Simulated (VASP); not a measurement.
**InCu2: relaxation of cell and atoms with PBE**

InCu2:

```xyz
6
Lattice="4.2943 0.0000 0.0000 -2.1471 3.7190 0.0000 0.0000 0.0000 5.2328" Properties=species:S:1:pos:R:3 pbc="T T T"
In    0.0000    2.4793    3.9246
In    2.1472    1.2397    1.3082
Cu    0.0000    2.4793    1.3082
Cu    2.1472    1.2397    3.9246
Cu    0.0000    0.0000    0.0000
Cu    0.0000    0.0000    2.6164
```

```json
{
 "Program": "VASP 6.6.1",
 "Task": "relaxation of cell and atoms",
 "Functional": "PBE",
 "Potentials or basis": "VASP PAW PBE potentials, release 64 (In_d, Cu)",
 "Cutoff": "600 eV",
 "k mesh": "6 × 6 × 4",
 "Occupations": "gaussian, width 0.1 eV",
 "Spin": "no spin polarisation",
 "Dipole correction": "no",
 "Further INCAR settings": "ALGO = Normal; EDIFF = 1e-06; IBRION = 2; EDIFFG = -0.04; NSW = 60; ISIF = 3"
}
```

```json
{
 "Relaxed volume": "15.61 Å³/atom",
 "Relaxed cell": "a = 4.500 Å, b = 4.500 Å, c = 5.341 Å, α = 90.00°, β = 90.00°, γ = 120.00°",
 "Space group after relaxing (to 0.05 Å)": "P6_3/mmc (No. 194)",
 "Energy gained by relaxing": "68.8 meV/atom",
 "Ionic steps": "6",
 "Pressure after relaxing": "-0.1 GPa",
 "Band gap on the k mesh": "none (metal or under the smearing width)"
}
```

Stress tensor (GPa, compression positive):
```
-0.20  0.00  0.00
 0.00 -0.20  0.00
 0.00  0.00  0.08
```

Step by step:
```
step  energy change (eV)  largest force (eV/Å)  pressure (GPa)  volume (Å³)
   1              0.0000                0.0000           14.50        83.57
   2             -0.3042                0.0000           -5.24        99.75
   3             -0.4075                0.0000            0.03        93.59
   4             -0.4075                0.0000           -0.37        93.79
   5             -0.4118                0.0000           -0.30        93.74
   6             -0.4129                0.0000           -0.11        93.67
```

Final structure:
```
CELL_PARAMETERS angstrom
4.50011 0.00000 0.00000
-2.25005 3.89721 0.00000
0.00000 0.00000 5.34130
ATOMIC_POSITIONS crystal
In 0.33333 0.66667 0.75000
In 0.66667 0.33333 0.25000
Cu 0.33333 0.66667 0.25000
Cu 0.66667 0.33333 0.75000
Cu 0.00000 0.00000 0.00000
Cu 0.00000 0.00000 0.50000
```

Levels at points of the mesh, in eV from the Fermi level:
```csv
k point,band 32,band 33,band 34,band 35,band 36,band 37,band 38,band 39
"(0.00, 0.00, 0.00)",-2.28,-1.64,1.40,1.40,1.55,1.70,1.70,2.40
"(0.50, 0.00, 0.00)",-2.52,-2.43,-1.67,-1.63,-0.06,0.61,0.68,3.36
"(0.00, 0.00, 0.50)",-2.78,2.05,2.05,2.55,2.55,2.55,2.55,3.31
"(0.50, 0.00, 0.50)",-2.80,-2.50,-2.50,-0.07,-0.07,1.10,1.10,5.87
```

Run time: 6.6 min on 1 thread of Intel(R) Xeon(R) Platinum 8488C (Sapphire Rapids) (shared host), peak memory 0.27 GiB.

Caveat: the volume moved by +12 % from the deposited cell, more than functionals usually miss. PBE usually gives volumes a little too large and moduli too small.
